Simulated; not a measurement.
SrGaSnH (P3m1), clamped-ion strain scan

The calculation used DFT r2SCAN, scalar-relativistic, plane waves, PAW. The runs took a 500 eV cutoff, a Γ-centred 6×6×6 mesh and Gaussian smearing (0.05 eV). No spin polarisation. Energies are free energies at this smearing, counted from the undisturbed cell; pressure is positive in compression.

Zero of the scan (as given, not relaxed at this level; it stands at -1.2 GPa, and it needn't be the usual structure):

```xyz
4
Lattice="4.4829 0.0000 0.0000 -2.2415 3.8823 0.0000 0.0000 0.0000 5.1912" Properties=species:S:1:pos:R:3 pbc="T T T"
Sr    2.2415    3.8823    0.0000
Ga    2.2415    1.2941    3.1178
Sn    0.0000    2.5882    2.3469
H     2.2415    1.2941    4.8621
```

The cell is strained by ε times the Voigt pattern (0, 0, 0, 1, 0, 0) (xx, yy, zz, yz, xz, xy; engineering shear) with fractional coordinates fixed.

| ε | ΔE (meV/atom) | stress summed along the pattern (GPa, tension positive) | pressure (GPa) | gap on the mesh (eV) |
| --- | --- | --- | --- | --- |
| -0.1500 | ? | -5.93 | 0.0 | ? |
| -0.1125 | 32.7 | -4.28 | -0.5 | 0.33 |
| -0.0750 | ? | -2.76 | -0.9 | ? |
| -0.0375 | 3.4 | -1.34 | -1.1 | 0.67 |
| 0.0000 | 0.0 | 0.00 | -1.2 | 0.76 |
| 0.0375 | 3.3 | ? | -1.1 | ? |
| 0.0750 | 13.1 | 2.49 | -0.9 | 0.47 |
| 0.1125 | 29.1 | 3.69 | -0.6 | 0.25 |
| 0.1312 | 39.5 | 4.28 | -0.4 | 0.14 |
| 0.1500 | 51.4 | 4.83 | -0.1 | 0.02 |

Problem. Give the withheld values.

Solution. ΔE (meV/atom) at ε = -0.1500: 59.9; gap on the mesh (eV) at ε = -0.1500: 0.13; ΔE (meV/atom) at ε = -0.0750: 14.1; gap on the mesh (eV) at ε = -0.0750: 0.51; stress summed along the pattern (GPa, tension positive) at ε = 0.0375: 1.27; gap on the mesh (eV) at ε = 0.0375: 0.64.

Cost: 10 of the runs behind this (r2SCAN single point; inputs of 4 atoms) took 22 to 52 s of wall time each (median 42 s), on one thread of Arm Neoverse V1. Launch command: `dft run input.yaml --threads 1 --pin off --max-ram 2560MiB --backend cpu --events-out ev --progress --plain --runs-dir out`. The hosts were shared, so the times are rough. The program was a development build.
